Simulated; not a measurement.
A (010) slab of SrCu₂O₃ (Cmmm (No. 65)), 6 planes, outer planes CuO (top) and CuO (bottom), with 12 atoms (Sr2Cu4O6) in a surface cell of A = 14.215 Å², as cut from the bulk:

```
CELL_PARAMETERS angstrom
3.57323 0.00000 0.00000
0.00000 3.97823 0.00000
0.00000 0.00000 24.72930
ATOMIC_POSITIONS crystal
O 0.00000 0.50000 0.30328
Cu 0.00000 0.00000 0.30579
Sr 0.50000 0.50000 0.38300
O 0.00000 0.00000 0.38300
Cu 0.00000 0.00000 0.46021
O 0.00000 0.50000 0.46272
O 0.00000 0.00000 0.53728
Cu 0.00000 0.50000 0.53979
Sr 0.50000 0.00000 0.61700
O 0.00000 0.50000 0.61700
Cu 0.00000 0.50000 0.69421
O 0.00000 0.00000 0.69672
```

The calculation used DFT PBE, scalar-relativistic, plane waves, PAW. Cutoff 420 eV; k points 10×9×1 on the computed 12-atom cell (Γ-centred); Gaussian smearing, width 0.10 eV; no spin polarisation.

Against the same 12 atoms in the bulk, the slab as cut lies 2.473 eV higher and the relaxed slab 2.345 eV higher.

Question: Work out the surface energy before and after relaxation.

Answer: The slab has two faces, so γ = (E_slab − N·E_bulk)/(2A), the mean of both. As cut: 2.473/(2 × 14.215) = 0.0870 eV/Å², and 1 eV/Å² = 16.02 J/m², so γ = 1.39 J/m². Relaxed: 2.345/(2 × 14.215) = 0.0825 eV/Å² = 1.32 J/m². Relaxation recovers 5 % of the cost of cutting.

Question: What is the ideal work of this cut, per area?

Answer: Griffith's ideal work is 2γ: 2.79 J/m² if the new faces stay rigid, 2.64 J/m² if they relax. Other cuts parallel to this plane can cost less. One thickness was run, 6 planes, so γ can still shift with it.

Spin polarisation was left out, and a magnetic state may lie lower.

Wall times, where recorded: PBE single point (2 runs, 6 to 12 atoms), 23 s to 2 min each; PBE cell relaxation (6 atoms), 11 min; PBE relaxation (12 atoms), 11 min. They ran on one thread (processor not recorded). Launch command: `dft run input.yaml --threads 1 --pin off --max-ram 3072MiB --backend cpu --events-out ev --progress --plain --runs-dir out`. Each time covers all that its run computed. The program was a development build.
